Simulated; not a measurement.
# BaFeO3 (Pm-3m): equation of state

One table from this session's results is given with a row withheld; the runs are named, their logs left out.

The COD entry's cell or inner coordinates are ideal or old and differ from later refinements, so a difference from it is no clean test against experiment.

Method: DFT PBE+U (U_eff = 4 eV on Fe 3d), scalar-relativistic, plane waves, PAW.

## The starting structure

It takes space group Pm-3m (No. 221, cubic). Conventional cell: a = 4.001 Å, b = 4.001 Å, c = 4.001 Å, α = 90.00°, β = 90.00°, γ = 90.00°. Ba (site symmetry m-3m) is surrounded by 12 O at 2.83 Å. Fe (site symmetry m-3m) is surrounded by 6 O at 2.00 Å. O (site symmetry 4/mmm) is surrounded by 2 Fe at 2.00 Å and 4 Ba at 2.83 Å.

Structure file:

```xyz
5
Lattice="4.0007 0.0000 0.0000 0.0000 4.0007 0.0000 0.0000 0.0000 4.0007" Properties=species:S:1:pos:R:3 pbc="T T T"
Ba    0.0000    0.0000    0.0000
Fe    2.0004    2.0004    2.0004
O     2.0004    2.0004    0.0000
O     0.0000    2.0004    2.0004
O     2.0004    0.0000    2.0004
```

This cell comes from an earlier session at PBE+U (U_eff = 4 eV on Fe 3d): 12.807 Å³/atom at 0.00 GPa, on a 6×6×6 mesh.

Volume factors to run: 0.980, 1.020, 0.960, 1.040.

The first run:

input.yaml reads:

```yaml
crystal:
  lattice:
    - [3.9738614402, 0.0, 0.0]
    - [0.0, 3.9738614402, 0.0]
    - [0.0, 0.0, 3.9738614402]
  atoms:
    - { symbol: Ba, position: [0.0, 0.0, 0.0] }
    - { symbol: Fe, position: [0.5, 0.5, 0.5], spin: 3.91 }
    - { symbol: O, position: [0.5, 0.5, 0.0] }
    - { symbol: O, position: [0.0, 0.5, 0.5] }
    - { symbol: O, position: [0.5, 0.0, 0.5] }
basis:
  ecutwfc: 420
  ecutrho_ratio: 4
kpoints:
  mp_grid: { grid: [6, 6, 6] }
hamiltonian:
  xc: pbe
  hubbard:
    sites:
      - { species: Fe, l: d, u_eff: 4.0, starting_ns: start.occupation_matrices }
    ns_hold: { iters: 6 }
scf:
  occupations: { method: gaussian, width: 0.05 }
  lower_state_search: "off"
output:
  forces: true
  stress: true
  eigenvalues: true
  populations: true
  hubbard: { sites: [{ species: Fe, l: d }] }
magnetization:
  spin_polarized: true
```

The open shells start from the occupation matrices of the run at the neighbouring geometry (file start.occupation_matrices).

On the command line:

```sh
$ dft run input.yaml --threads 4 --pin off --max-ram 10240MiB --backend cpu --events-out ev --progress --plain --runs-dir out
```

Among the steps run: Volume × 0.980; At 1.020 of the relaxed volume; Scaling the volume by 0.960; Scaling the volume by 1.040.

One table of the session follows, with a row left open; its other results are not shown here.

It belongs to the step «Energy and pressure against volume». 

| volume (Å³/atom) | energy (meV/atom) | pressure (GPa) | moment of atom 2 (μB) |
| --- | --- | --- | --- |
| 12.295 | 8.95 | 5.82 | 3.50 |
| 12.551 | ? | ? | ? |
| 12.807 | 0.00 | 0.00 | 3.55 |
| 13.063 | 1.91 | -2.33 | 3.59 |
| 13.319 | 7.30 | -4.44 | 3.62 |

Estimate the missing values for volume (Å³/atom) = 12.551.

Worked estimate for «energy (meV/atom)». A straight line through the neighbours (12.295, 8.95) and (12.807, 0.00) gives 8.95 + (0.00 − 8.95) × (12.551 − 12.295) / (12.807 − 12.295) = 4.47; a parabola fitted to 3 rows on both sides gives 2.35.

As computed: energy (meV/atom): 2.10; pressure (GPa): 2.75; moment of atom 2 (μB): 3.52. In «energy (meV/atom)» the line misses by +2.37 and the parabola by +0.25.

To keep in mind: Warnings in the runs' records: filled band counts differ across k points, stability check not made.

Cost: 5 of the runs behind this (inputs of 5 atoms) took 5.3 to 26 s of wall time each (median 5.5 s), on 4 threads of AMD EPYC 7R43 (Zen 3). The hosts were shared, so the times are rough. The program was a development build.
